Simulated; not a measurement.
Set up this calculation, as the native input.

* Task: relaxation of cell and atoms
* Functional: LDA
* Potentials or basis: built-in PAW
* Cutoff: 420 eV (not typed: the program's choice for these potentials)
* k mesh: 9 × 9 × 7
* Occupations: fermi-dirac, width 0.05 eV
* Spin: collinear spin, ferromagnetic start
* Starting moments: [7.0, 0.0, 0.0] μB

The system is GdB2.

```
Gd B
1.0
     3.30203    0.00000    0.00000
    -1.65102    2.85964    0.00000
     0.00000    0.00000    3.94602
Gd B
1 2
Direct
  0.00000 0.00000 0.00000
  0.33333 0.66667 0.50000
  0.66667 0.33333 0.50000
```

The cell comes from a database or a generator and needn't be the stable form of this composition.

These files were run (other wordings do the same):

input.yaml

```yaml
crystal:
  lattice:
    - [3.3020300589, 0.0, 0.0]
    - [-1.6510150294, 2.859641915, 0.0]
    - [0.0, 0.0, 3.946017]
  atoms:
    - { symbol: Gd, position: [0.0, 0.0, 0.0], spin: 7.0 }
    - { symbol: B, position: [0.3333333333, 0.6666666667, 0.5] }
    - { symbol: B, position: [0.6666666667, 0.3333333333, 0.5] }
hamiltonian:
  xc: lda
  pseudopotentials: { kind: paw }
magnetization:
  spin_polarized: true
kpoints:
  mp_grid: { grid: [9, 9, 7] }
scf:
  occupations: { method: fermi_dirac, width: 0.05 }
output:
  forces: true
  stress: true
  eigenvalues: true
  write_density: true
  write_potential: true
  elf: true
  volumetric_format: npy
relax:
  f_tol: 0.01
  max_steps: 40
  cell: { stress_tol: 0.05 }
```

Potentials or basis: built-in PAW.

Command:

```sh
$ dft run input.yaml --threads 2 --pin off --max-ram 5632MiB --backend cpu --events-out ev --progress --plain --runs-dir out
```

Results of the run:

The relaxed volume is 11.68 Å³/atom, the relaxed cell is a = 3.232 Å, b = 3.232 Å, c = 3.874 Å, α = 90.00°, β = 90.00°, γ = 120.00° and the space group after relaxing (to 0.05 Å) is P6/mmm (No. 191). The energy gained by relaxing is 20.9 meV/atom, the ionic steps are 8 and the pressure after relaxing is 0.0 GPa. The band gap on the k mesh is none (metal or under the smearing width), the net moment is 7.19 μB per cell and the absolute moment is 7.21 μB per cell. The site moments are Gd +6.92; B +0.00 μB.

Caveat: the plane-wave basis is chosen anew once the cell has moved, so the energies of steps on either side of that aren't comparable; spin-orbit coupling is left out, which moves the levels of the heavy elements; a cell with one magnetic atom can't hold antiferromagnetic order, which such compounds often take; without U or exact exchange the f levels are misplaced, which can shift volumes; the PAW data sets come from PBE, with cores solved anew for the run's functional, which leaves a small shift of forces and pressure.

It took 24 s on 2 threads of Arm Neoverse V1, with other jobs on the host, peak memory 0.36 GiB.
